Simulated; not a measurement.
## BaGe2: frozen-core PAW against all-electron methods

```
Ba Ge
1.0
    -2.37750    2.37750    7.36550
     2.37750   -2.37750    7.36550
     2.37750    2.37750   -7.36550
Ba Ge
2 4
Cartesian
  0.0000 0.0000 0.0000
  0.0000 2.3775 3.6827
  0.0000 0.0000 6.1134
  2.3775 0.0000 2.4306
  2.3775 0.0000 4.9349
  0.0000 0.0000 8.6176
```

Atoms are numbered in the order listed.

The cell is COD entry 7221211, as deposited and not checked against the literature; nothing was relaxed.

No spin–orbit coupling, which matters for the heavy atoms here.

Methods: DFT, PBE, PAW with the program's default frozen-core files, scalar-relativistic; DFT, PBE, all-electron LAPW, scalar-relativistic.

For PAW: a Γ-centred 10×10×10 k mesh, Fermi–Dirac smearing of 0.03 eV, cutoff 420 eV, no spin polarisation. LAPW targets a basis error of 1 meV/atom. The runs share mesh, smearing and spin set-up. Plane-wave (PAW) pressures include the program's estimate of the Pulay term.

Stress and pressure are positive in compression.

Levels count from the Fermi level.

PAW results:

| quantity | PAW |
| --- | --- |
| pressure (GPa) | 1.34 |
| stress xx (GPa) | 1.53 |
| stress zz (GPa) | 0.95 |
| force on Ge3, z (eV/Å) | 0.238 |
| highest filled level at Γ (eV) | -0.846 |
| lowest empty level at Γ (eV) | 0.893 |
| highest filled level at P (eV) | -0.788 |
| lowest empty level at P (eV) | 1.251 |

Question: What does LAPW (all electrons) give for the same quantities?

Answer: 
| quantity | LAPW |
| --- | --- |
| pressure (GPa) | 1.35 |
| stress xx (GPa) | 1.54 |
| stress zz (GPa) | 0.96 |
| force on Ge3, z (eV/Å) | 0.239 |
| highest filled level at Γ (eV) | -0.846 |
| lowest empty level at Γ (eV) | 0.893 |
| highest filled level at P (eV) | -0.788 |
| lowest empty level at P (eV) | 1.253 |

Cost: of two timed runs behind this (inputs of 6 atoms), the shorter took 73 s of wall time and the longer 6.2 min, on 2 threads (processor not recorded). Launch command: `dft run input.yaml --threads 2 --pin off --max-ram 6144MiB --backend cpu --events-out ev --progress --plain --runs-dir out`. The program was a development build.
